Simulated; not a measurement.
# GdGa: the cost of one run

Program: an electronic-structure code. Level of theory: DFT, PBE+U, PAW with the program's default frozen-core files, scalar-relativistic. These are calculated values, not measurements.

1 further run of the same task is left out (set aside as unsound or not needed). Runs told in other sessions of the task aren't counted.

## Step 1: Starting point

The structure is orthorhombic, space group Cmcm (No. 63). The conventional cell has a = 4.254 Å, b = 11.076 Å, c = 4.143 Å, α = 90.00°, β = 90.00°, γ = 90.00°. Around Gd (site symmetry m2m) lie 7 Ga at 3.08 to 3.18 Å. Ga (site symmetry m2m) has 2 Ga at 2.58 Å and 7 Gd at 3.08 to 3.18 Å in its first shell of neighbours.

As a file:

```
Gd Ga
1.0
     2.12719   -5.53810    0.00000
     2.12719    5.53810    0.00000
     0.00000    0.00000    4.14298
Gd Ga
2 2
Direct
  0.64407 0.35593 0.75000
  0.35593 0.64407 0.25000
  0.93033 0.06967 0.75000
  0.06967 0.93033 0.25000
```

## Step 2: Calculation

The input, input.yaml:

```yaml
crystal:
  lattice:
    - [2.1271917165, -5.5380995285, 0.0]
    - [2.1271917165, 5.5380995285, 0.0]
    - [0.0, 0.0, 4.14298222]
  atoms:
    - { symbol: Gd, position: [0.64406981, 0.35593019, 0.75], spin: 7.0 }
    - { symbol: Gd, position: [0.35593019, 0.64406981, 0.25], spin: -7.0 }
    - { symbol: Ga, position: [0.93033379, 0.06966621, 0.75] }
    - { symbol: Ga, position: [0.06966621, 0.93033379, 0.25] }
magnetization:
  spin_polarized: true
kpoints:
  mp_grid: { grid: [6, 6, 6] }
scf:
  occupations: { method: fermi_dirac, width: 0.05 }
hamiltonian:
  xc: pbe
  pseudopotentials: { kind: paw }
  hubbard: { sites: [{ species: Gd, l: f, u_eff: 4 }] }
output:
  forces: true
  stress: true
  eigenvalues: true
  hubbard: { sites: [{ species: Gd, l: f }] }
  populations: true
  dos: { projected: true, de: 0.1, e_range: [-10, 8] }
```

On the command line:

```
> dft run input.yaml --threads 2 --pin off --max-ram 6144MiB --backend cpu --events-out ev --progress --plain --runs-dir out
```

What time and memory should one allow on 2 threads of Arm Neoverse V2, shared host?

About 38 s, with a peak of 0.73 GiB.
